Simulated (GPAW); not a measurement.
Input of a GPAW 26.7.0 run:

Contents of run.py:

```python
import numpy as np
from ase.dft.bandgap import bandgap
from ase.io import read, write
from gpaw import GPAW, PW
from gpaw.response.df import DielectricFunction

atoms = read('SiO2.xyz')

calc = GPAW(mode=PW(600),
            xc='PBE',
            kpts={'size': (5, 5, 8), 'gamma': True},
            occupations={'name': 'fermi-dirac', 'width': 0.001},
            nbands=30,
            convergence={'density': 1e-06},
            maxiter=150,
            txt='gpaw.txt')
atoms.calc = calc
energy = atoms.get_potential_energy()
calc.write('gs.gpw')
write('result.traj', atoms)
print(f'Energy: {energy:.6f} eV')
print('Fermi level:', round(calc.get_fermi_level(), 4), 'eV')
print(f'Gap: {bandgap(calc)[0]:.4f} eV, direct: {bandgap(calc, direct=True)[0]:.4f} eV')

for size in [(7, 7, 11)]:
    name = 'x'.join(str(n) for n in size)
    dense = calc.fixed_density(kpts={'size': size, 'gamma': True},
                               nbands=70, convergence={'bands': 64, 'eigenstates': 1e-7},
                               update_fermi_level=True, txt=f'dense-{name}.txt')
    dense.write(f'{name}.gpw', mode='all')
    df = DielectricFunction(f'{name}.gpw', frequencies=np.array([0.0]), hilbert=False, eta=0.001,
                            ecut=80, nbands=64, intraband=False, txt=f'df-{name}.txt')
    for xc in ['RPA']:
        for direction in ['x', 'y', 'z', [0, 1, 1], [1, 0, 1], [1, 1, 0]]:
            e0, e = df.get_macroscopic_dielectric_constant(xc=xc, direction=direction)
            print(f'{name} {xc} {direction}: {e0:.4f} without, {e:.4f} with local fields')
```

SiO2.xyz

```xyz
6
Lattice="4.2331690000 0.0000000000 0.0000000000 0.0000000000 4.2331690000 0.0000000000 0.0000000000 0.0000000000 2.6530925800" Properties=species:S:1:pos:R:3 pbc="T T T"
Si     0.0000000000      0.0000000000      0.0000000000
Si     2.1165845000      2.1165845000      1.3265462900
O      3.4154858428      0.8176831572      1.3265462900
O      1.2989013428      1.2989013428      0.0000000000
O      0.8176831572      3.4154858428      1.3265462900
O      2.9342676572      2.9342676572      0.0000000000
```

Potentials or basis: GPAW PAW data sets (gpaw-data 1.2.1), pw.

Run with:

```sh
$ OMP_NUM_THREADS=1 python run.py
```

(1) What does it give for the electronic dielectric tensor (diagonal)?

(2) What does it give for the band gap on the k mesh?

Results:

(1) 3.26, 3.26, 3.39.

(2) 5.39 eV, direct.

Caveat: the long-wavelength limit can be off by a per cent or two; an odd mesh through Γ misses points on the zone boundary, where band edges often lie.

Run time: the GPAW run behind this (6 atoms in its input) took 7.2 min of wall time on one thread of Intel Xeon Platinum 8259CL (Skylake/Cascade Lake). The host was shared with other jobs.
